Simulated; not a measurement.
## ZrO2: the effect of Hubbard term

The system is ZrO2.

```
CELL_PARAMETERS angstrom
5.42060 0.00000 0.00000
-1.93807 5.06841 0.00000
-1.70992 -2.48582 4.88659
ATOMIC_POSITIONS crystal
Zr 0.50000 0.00000 0.00000
Zr 0.68254 0.81711 0.49966
Zr 0.31746 0.18289 0.50034
O 0.32644 0.82661 0.23045
O 0.87397 0.03165 0.28554
O 0.46460 0.62533 0.71211
O 0.12603 0.96835 0.71446
O 0.53540 0.37467 0.28789
O 0.67356 0.17339 0.76955
```

The cell comes from a database or a generator and needn't be the stable form of this composition.

Alike in all runs:

| Item | Value |
| --- | --- |
| Program | unnamed code |
| Task | density of states |
| Functional | r2SCAN |
| Potentials or basis | built-in PAW |
| Cutoff | 500 eV (not typed: the program's choice for these potentials) |
| k mesh | 5 × 5 × 5 |
| Occupations | fermi-dirac, width 0.05 eV |
| Spin | no spin polarisation |
| Hubbard projectors | ortho-atomic (the default) |
| Double counting | fll (the default) |

```csv
Hubbard term,gap on the mesh (eV),pressure (GPa),largest force (eV/Å)
Zr d U = 5 eV,?,?,?
Zr d U = 6 eV,5.68,5.7,0.20
Zr d U = 8 eV,5.67,8.0,0.29
```

**Question.** What does the run with Hubbard term Zr d U = 5 eV give?

**Answer.** gap on the mesh 5.64 eV; pressure 4.6 GPa; largest force 0.15 eV/Å.

Caveats: odd divisions of the mesh miss points on the zone boundary, where band edges often lie, so the gap on the mesh can be too wide; the PAW data sets come from PBE, with cores solved anew for the run's functional, which leaves a small shift of forces and pressure; the density of states is complete only up to the lowest level of the last band computed.

A k mesh can miss the band edges.

Runs at the PBE level aren't shown here.

Timing: 3 timed runs behind this (inputs of 9 atoms) took 64 to 65 s of wall time each, on 4 threads of Arm Neoverse N1. Launch command: `dft run input.yaml --threads 4 --pin off --max-ram 11264MiB --backend cpu --events-out ev --progress --plain --runs-dir out`. The hosts were shared with other jobs. The program was a development build.
